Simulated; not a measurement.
**Two states of CuF2**

```xyz
6
Lattice="4.6010 0.0000 0.0000 0.0000 4.5509 0.0000 -0.3865 0.0000 3.3054" Properties=species:S:1:pos:R:3 pbc="T T T"
Cu    0.0000    0.0000    0.0000
Cu    2.1072    2.2754    1.6527
F     1.3633    1.3653    0.1454
F     0.7439    3.6407    1.5073
F     2.8512    3.1856    3.1600
F     3.4705    0.9102    1.7982
```

The numbers come from plane-wave PAW DFT: r2SCAN, 500 eV, 4×4×5 Γ-centred k points, fermi-dirac occupations (width 0.1 eV). Nothing was relaxed. The cell carries a charge of +2 e on a uniform background.

State A: Cu1 up, Cu2 up, F3 up, F4 up, F5 up, F6 up (collinear spin). State B: Cu1 up, Cu2 down (collinear spin).

Task: Compare the two self-consistent states.

Result: State B is lower by 25.6 meV an atom at zero smearing; in free energy at this smearing B lies -21.9 meV an atom from A.

```
state  free energy (meV/atom)  largest moment in a small sphere (μB)  net moment (μB/cell)  gap on mesh (eV)  pressure (GPa)  largest force (eV/Å)
    A                    21.9                                   1.27                  3.81             metal             n/a                  0.55
    B                     0.0                                   1.23                  0.00              0.58             n/a                  0.51
```

Origin: a database entry at a rescaled volume. Caveats: charged cell with a uniform background; the k mesh is coarse if the cell is a metal.

Of two timed runs behind this (inputs of 6 atoms), the shorter took 2.3 min of wall time and the longer 2.9 min, on one thread (processor not recorded). The program was a development build.
